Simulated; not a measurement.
## WO₃, one structure, two calculations

Cell: a COD entry, ions relaxed with PBE at fixed cell.

```cif
data_structure
_symmetry_space_group_name_H-M 'P 1'
_symmetry_Int_Tables_number 1
_cell_length_a 5.5580
_cell_length_b 5.5580
_cell_length_c 3.7450
_cell_angle_alpha 90.000
_cell_angle_beta 90.000
_cell_angle_gamma 90.000
_cell_volume 115.69
loop_
_atom_site_label
_atom_site_type_symbol
_atom_site_fract_x
_atom_site_fract_y
_atom_site_fract_z
_atom_site_occupancy
W1 W 0.50000 0.00000 0.99348 1
W2 W 0.00000 0.50000 0.00652 1
O3 O 0.50000 0.00000 0.49889 1
O4 O 0.00000 0.50000 0.50111 1
O5 O 0.25000 0.75000 0.00000 1
O6 O 0.75000 0.75000 0.00000 1
O7 O 0.75000 0.25000 0.00000 1
O8 O 0.25000 0.25000 0.00000 1
```

Atom numbers follow the list; atoms alike are taken as one site, whose name carries the number of the first.

First run. All values are calculated (DFT, PBE, plane waves and PAW, scalar-relativistic, 420 eV cutoff, Γ-centred 6×6×8 k-points, Fermi–Dirac smearing 0.02 eV), not measured.

```tsv
site	atom	V_zz (10²¹ V/m²)	η
W	1	-27.8	0.00
O3	3	1.88	0.00
O5	5	4.71	0.24
```

Second run. The same atoms and settings, except that the functional is PBEsol.

Q: Given the first result, estimate the second.

A: 

| site | atom | V_zz | η | change of V_zz |
| --- | --- | --- | --- | --- |
| W | 1 | -27.9 | 0.00 | -0.14 |
| O3 | 3 | 1.73 | 0.00 | -0.15 |
| O5 | 5 | 4.58 | 0.24 | -0.13 |

The largest change of V_zz is on O3, from 1.88 to 1.73. In per cent, |V_zz| changes by +1 on W, -8 to -3 on O (all sites that start above 0.5).

Without spin–orbit coupling the gradients at and beside W can be off by some per cent, at some sites by more. The database positions were far from equilibrium, so the relaxed structure may not be the compound's real one.
For the first run: At this cell the PBE pressure is -6 GPa (principal stresses up to 15 GPa in size), so it isn't the equilibrium cell of PBE. The entry's cell may itself be off. With a gap of 0.5 eV on this mesh, the gradients can still move by some per cent as the k-mesh gets denser.
For the second run: At this cell the PBEsol pressure is -11 GPa (principal stresses up to 19 GPa in size), so it isn't the equilibrium cell of PBEsol. With a gap of 0.4 eV on this mesh, the gradients can still move by some per cent as the k-mesh gets denser.

Time and hardware: of two timed runs behind this (inputs of 8 atoms), the shorter needed 9.8 s of wall time and the longer 27 s, on one thread of Intel Xeon 6975P-C (Granite Rapids). Launch command: `dft run input.yaml --threads 1 --pin off --max-ram 3072MiB --backend cpu --events-out ev --progress --plain --runs-dir out`. The hosts were shared with other jobs. The program was a development build.
